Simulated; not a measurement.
## GeS₂: computed properties

All numbers below come from an electronic-structure code, DFT PBE+D3(BJ), scalar-relativistic, plane waves, PAW.

Plane waves to 420 eV, a k mesh through Γ of 8×8×4 on the computed 6-atom cell and Gaussian smearing (0.02 eV); no spin polarisation.

The structure is relaxed at this level of theory with its symmetry kept. This form isn't the usual stable structure of the compound.

```cif
data_structure
_symmetry_space_group_name_H-M 'P 1'
_symmetry_Int_Tables_number 1
_cell_length_a 3.4858
_cell_length_b 3.4858
_cell_length_c 10.8433
_cell_angle_alpha 90.000
_cell_angle_beta 90.000
_cell_angle_gamma 90.000
_cell_volume 131.75
loop_
_atom_site_label
_atom_site_type_symbol
_atom_site_fract_x
_atom_site_fract_y
_atom_site_fract_z
_atom_site_occupancy
Ge1 Ge 0.00000 0.00000 0.50000 1
Ge2 Ge 0.50000 0.50000 0.00000 1
S1 S 0.00000 0.50000 0.86866 1
S2 S 0.00000 0.50000 0.36866 1
S3 S 0.50000 0.00000 0.63134 1
S4 S 0.50000 0.00000 0.13134 1
```

**Question.** Kohn–Sham band gap?

**Answer.** 1.05 eV, indirect from (0.000, 0.396, 0.000) to Γ.

**Question.** Löwdin character of the top 1 eV of the valence band?

**Answer.** S 3p 97 %.

**Question.** Löwdin character of the lowest 1 eV of the conduction band?

**Answer.** S 3p 47 %, Ge 4s 30 %, Ge 4p 10 %, unprojected 6 %.

**Question.** Electron masses at the edge by Cartesian direction of the standard setting (m_e; degenerate bands sorted by energy; no spin-orbit coupling)?

**Answer.** x: 0.20; y: 0.20; z: 0.26.

**Question.** Hole masses at the edge by Cartesian direction of the standard setting (m_e; degenerate bands sorted by energy; no spin-orbit coupling)?

**Answer.** x: 0.45; y: 3.0; z: over 30.

**Question.** Electronic dielectric constant xx, yy, zz of the standard setting (independent particles)?

**Answer.** 7.3, 7.3, 7.6.

**Question.** Bader charges (e)?

**Answer.** Ge (2 in the cell) 1.30, S (4 in the cell) -0.65.

Time and hardware: 12 of the runs behind this (inputs of 6 atoms) took 10 s to 2.6 min of wall time each (median 33 s), on 1 to 4 threads of various Arm Neoverse and Intel Xeon processors. Among them: PBE+D3(BJ) cell relaxation, 17 s on 4 threads; PBE+D3(BJ) fixed-volume relaxation (7 runs), 28 to 45 s each on one thread; PBE+D3(BJ) single point, 2.1 min on one thread. Launch command of the longest: `dft run input.yaml --threads 1 --pin off --max-ram 2560MiB --backend cpu --events-out ev --progress --plain --runs-dir out`. This isn't a like-for-like benchmark. The hosts were shared, and the program was a development build.
